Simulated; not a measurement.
Settings compared: NiF2

The input file (plane waves):

```yaml
crystal:
  lattice:
    - [4.64819113, 0.0, 0.0]
    - [0.0, 4.64819113, 0.0]
    - [0.0, 0.0, 3.08259935]
  atoms:
    - { symbol: F, position: [0.30369, 0.30369, 0.0] }
    - { symbol: F, position: [0.19631, 0.80369, 0.5] }
    - { symbol: F, position: [0.69631, 0.69631, 0.0] }
    - { symbol: F, position: [0.80369, 0.19631, 0.5] }
    - { symbol: Ni, position: [0.0, 0.0, 0.0] }
    - { symbol: Ni, position: [0.5, 0.5, 0.5] }
  symmetry: { tolerance: 0.0003 }
kpoints:
  mp_grid: { grid: [4, 4, 6], shift: [0, 0, 0] }
magnetization:
  spin_polarized: false
scf:
  occupations: { method: methfessel_paxton, width: 0.0124 }
hamiltonian:
  pseudopotentials: { kind: paw }
  xc: pbe
basis:
  ecutwfc: 420
output:
  forces: true
  stress: true
  eigenvalues: true
relax:
  max_steps: 40
  cell: {}
```

Run with:

```bash
dft run input.yaml --threads 1 --pin off --max-ram 2560MiB --backend cpu --events-out ev --progress --plain --runs-dir out
```

Origin of the cell: a database entry, scaled a little.

Output of this run (shortened):

```
SCF iter   1: F=—  HF=-14910.492510 eV  Δρ=1.02e-2  dr2=2.00e-2
SCF iter   2: F=—  HF=-14910.494394 eV  S|Δr|=    0.00e0  Δρ=1.12e-2  dr2=2.21e-2  defer=50
SCF iter   3: F=—  HF=-14910.490125 eV  S|Δr|=    0.00e0  Δρ=5.13e-3  dr2=5.80e-3  defer=50
SCF iter   4: F=—  HF=-14910.490051 eV  S|Δr|=    0.00e0  Δρ=2.56e-3  dr2=2.37e-3  defer=50
SCF iter   5: F=—  HF=-14910.489695 eV  S|Δr|=    0.00e0  Δρ=7.05e-4  dr2=1.56e-4  defer=50
SCF iter   6: F=—  HF=-14910.489748 eV  S|Δr|=    0.00e0  Δρ=1.43e-4  dr2=5.81e-6  defer=50
SCF iter   7: F=—  HF=-14910.489723 eV  S|Δr|=    0.00e0  Δρ=3.84e-5  dr2=4.23e-7  defer=50
SCF iter   8: F=-14910.489723 eV  HF=-14910.489723 eV  S|Δr|=    0.00e0  Δρ=5.72e-6  dr2=7.13e-9
relax step   1: F+E_penalty+E_count = -14910.489723 eV  Δ(F+E_penalty+E_count) = +0.000e0 eV  max|allowed force component| = 2.134e-2 eV/Å  Δτ_max = 0.0000 Å  P = +1.408 GPa  Ω = 66.602 Å³  ( […]
relax step   2: F+E_penalty+E_count = -14910.490440 eV  Δ(F+E_penalty+E_count) = -7.169e-4 eV  max|allowed force component| = 1.615e-2 eV/Å  Δτ_max = 0.0003 Å  P = +0.730 GPa  Ω = 66.930 Å³ […]
relax step   3: F+E_penalty+E_count = -14910.489670 eV  Δ(F+E_penalty+E_count) = +7.697e-4 eV  max|allowed force component| = 8.376e-3 eV/Å  Δτ_max = 0.0003 Å  P = -0.001 GPa  Ω = 67.285 Å³ […]
relax step   4: F+E_penalty+E_count = -14910.489867 eV  Δ(F+E_penalty+E_count) = -1.967e-4 eV  max|allowed force component| = 9.606e-4 eV/Å  Δτ_max = 0.0022 Å  P = -0.007 GPa  Ω = 67.260 Å³ […]
relax step   5: F+E_penalty+E_count = -14910.493589 eV  Δ(F+E_penalty+E_count) = -3.722e-3 eV  max|allowed force component| = 9.845e-4 eV/Å  Δτ_max = 0.0000 Å  P = +0.088 GPa  Ω = 67.260 Å³  stress off target by 1.12e-1 GPa […]
relax step   6: F+E_penalty+E_count = -14910.493383 eV  Δ(F+E_penalty+E_count) = +2.059e-4 eV  max|allowed force component| = 8.313e-5 eV/Å  Δτ_max = 0.0004 Å  P = +0.005 GPa  Ω = 67.307 Å³ […]
relax step   7: F+E_penalty+E_count = -14910.493607 eV  Δ(F+E_penalty+E_count) = -2.235e-4 eV  max|allowed force component| = 7.946e-5 eV/Å  Δτ_max = 0.0000 Å  P = +0.009 GPa  Ω = 67.307 Å³  stress off target by 1.34e-2 GPa […]
SCF 7 converged in 8 iterations: F = -14910.493607 eV  dr2 = 1.32e-12
basis re-selected at this cell: Δ(F+E_penalty+E_count) = -2.235e-4 eV, ΔP = +0.004 GPa vs the last step (what re-selecting the basis moved, of the pressure what is left beyond the Pulay corre […]
SCF converged after 8 iterations
Stability not checked: this state was not tested for a lower state beside it, because cold or Methfessel-Paxton smearing, or corrected tetrahedra, fill the levels in a way that the test cannot read (fill_not_monotonic; […]
Free energy (F): -14910.493607 eV
Harris-Foulkes:  -14910.493607 eV  (|F-HF|=3.64e-12)
Internal energy: -14910.493478 eV  (E = F + TS)
E sigma→0 (E₀):  -14910.493575 eV
Entropy (-TS):   -0.000129 eV (-0.021 meV/atom)
Fermi energy:    7.495166 eV
--- Per-component energies (eV) ---
  E_band       = -1038.205347
  E_kinetic    = 1376.421621
  E_local      = -11341.076502  (includes V_loc(G=0)·N_el)
  E_nonlocal   = 1586.808471
  E_hartree    = 4644.930456
  E_xc         = -480.604453
  E_vxc        = -616.846100  (∫ρ·V_xc dr)
  E_paw        = -4072.227739  (= ΣΔE_a)
  E_vpaw       = -1333.383684  (= ΣTr[D̂ρ^β])
  E_aug_tail   = 0.009998  (compensation charges beyond the density's cutoff)
  E_ewald      = -6624.755331
  E_smearing   = -0.000129  (= −TS)
  Σ components = -14910.493607   (vs F -14910.493607, Δ=0.00e0)
--- Forces (eV/Å), atoms counted from 1 ---
  atom   1  F      0.000079     0.000079     0.000000
  atom   2  F     -0.000079     0.000079     0.000000
  atom   3  F     -0.000079    -0.000079     0.000000
  atom   4  F      0.000079    -0.000079     0.000000
  atom   5  Ni    -0.000000     0.000000     0.000000
  atom   6  Ni     0.000000     0.000000     0.000000
  max |Σ_I F_I| component: 1.73e-18 eV/Å
--- Stress (GPa, compression-positive) ---
        0.006119       0.000000       0.000000
        0.000000       0.006119       0.000000
        0.000000       0.000000       0.013378
  P = ⅓ Tr σ = 0.0085 GPa (0.085 kbar)
--- Relaxed structure (5 steps of the walk, 5 accepted, 2 SCFs on fresh bases) ---
  F+E_penalty+E_count = -14910.493607 eV   max|allowed force component| = 7.946e-5 eV/Å   (the final SCF, on the basis selected at the relaxed cell)
  cell:  # Å, volume = 67.3065 Å³
    - [4.658079, 0.0, 0.0]
    - [0.0, 4.658079, 0.0]
    - [0.0, 0.0, 3.102011]
  atoms:
    - { symbol: F, position: [0.303420, 0.303420, 0.0] }
    - { symbol: F, position: [0.196580, 0.803420, 0.5] }
    - { symbol: F, position: [0.696580, 0.696580, 0.0] }
    - { symbol: F, position: [0.803420, 0.196580, 0.5] }
    - { symbol: Ni, position: [0.0, 0.0, 0.0] }
    - { symbol: Ni, position: [0.5, 0.5, 0.5] }
```

The same input was run again with these changes:

1. `basis.xc_grid` default → 3; `relax.f_tol` default → 0.001; `relax.max_displacement` default → 0.05
2. `scf.mixing.algorithm` default → broyden; `scf.mixing.beta` default → 0.2; `scf.occupations.method` methfessel_paxton → gaussian; `scf.occupations.width` 0.0124 → 0.1
3. `scf.eigensolver.kind` default → davidson
4. `crystal.symmetry` { tolerance: 0.0003 } → { detect: false }

```
 run        end  SCF iterations  volume (Å³/atom)  max force component (eV/Å)  moment (μB)  ΔE(σ→0) (meV/atom)
base  converged              53             11.22                       0.000            –                   0
   1  converged              70             11.22                       0.000            –               -0.01
   2  converged              55             11.22                       0.000            –                0.34
   3  converged              53             11.22                       0.000            –                0.00
   4  converged              80             11.22                       0.000            –                0.00
```

Energies are compared only where functional, datasets, charge and starting cell are the same.

Caveats of the base run: no spin polarisation, so a magnetic state may lie lower; the k mesh is coarse if the cell is a metal; the relaxation held the start's symmetry, so the end may be a saddle point.

Run 4: the displaced walk ended near the symmetry of the start; the program displaced the start to leave a saddle point.

The base run ran for 27 s on 1 thread of Arm Neoverse V1 (shared host), peak memory 0.33 GiB, from the program's own first density.
